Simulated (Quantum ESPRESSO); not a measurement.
Runs of Quantum ESPRESSO 7.5 on NbC (Niobocarbide). It takes space group Fm-3m (No. 225, cubic). The conventional cell has a = 4.469 Å, b = 4.469 Å, c = 4.469 Å, α = 90.00°, β = 90.00°, γ = 90.00°. Nb (site symmetry m-3m) is surrounded by 6 C at 2.23 Å. C (site symmetry m-3m) is surrounded by 6 Nb at 2.23 Å. 

```tsv
task	level	potentials or basis	U	cell	k mesh	cutoff (eV)	smearing	form of the LDA correlation	mixing beta	start of the occupations	hubbard projectors	q mesh	gap on the mesh (eV)	pressure (GPa)
phonons	LDA	JTH 2.0 LDA	-	relaxed	10 × 10 × 10	490	methfessel-paxton 0.272 eV	PW92	0.5	-	-	-	none	-
phonons	PBEsol	GBRV 1.5 PBEsol	-	relaxed	10 × 10 × 10	612	methfessel-paxton 0.272 eV	-	0.5	-	-	-	none	0.0
Hubbard U by linear response	PBEsol+U	GBRV 1.5 PBEsol	Nb d U = 5.3 eV	as given	8 × 8 × 8	612	cold 0.2 eV	-	0.3	default	ortho-atomic	2 × 2 × 2	none	-1.4
phonon dispersion	PBEsol	GBRV 1.5 PBEsol	-	relaxed	10 × 10 × 10	612	cold 0.272 eV	-	0.5	-	-	2 × 2 × 2	none	0.0
Wannier functions	PBEsol	GBRV 1.5 PBEsol	-	as given	8 × 8 × 8	612	fermi-dirac 0.05 eV	-	0.5	-	-	-	none	(a)
```

Alike in all rows: no spin polarisation.

Task: Fill in the values left out.

Result: (a) -4.6.

Caveats: the cutoff is low for these files, which shifts pressure and relaxed volume (some runs); U without spin polarisation on a metal has little footing (some runs); the U is typed as a test and isn't derived for this compound (some runs).

A k mesh can miss the band edges, and the runs leave out spin-orbit coupling on Nb.

A gap of «none» marks a metal or a gap under the smearing width.

Runs at the PBE level aren't shown here.

Time and hardware: 5 timed runs behind this took 69 s to 7.2 min of wall time each (median 2.4 min), on one thread of Arm Neoverse V1 or Arm Neoverse V2. For example: PBEsol phonon run, 2.4 min; LDA phonon run, 2.8 min. This isn't a like-for-like benchmark. The hosts were shared with other jobs, which can slow a run.
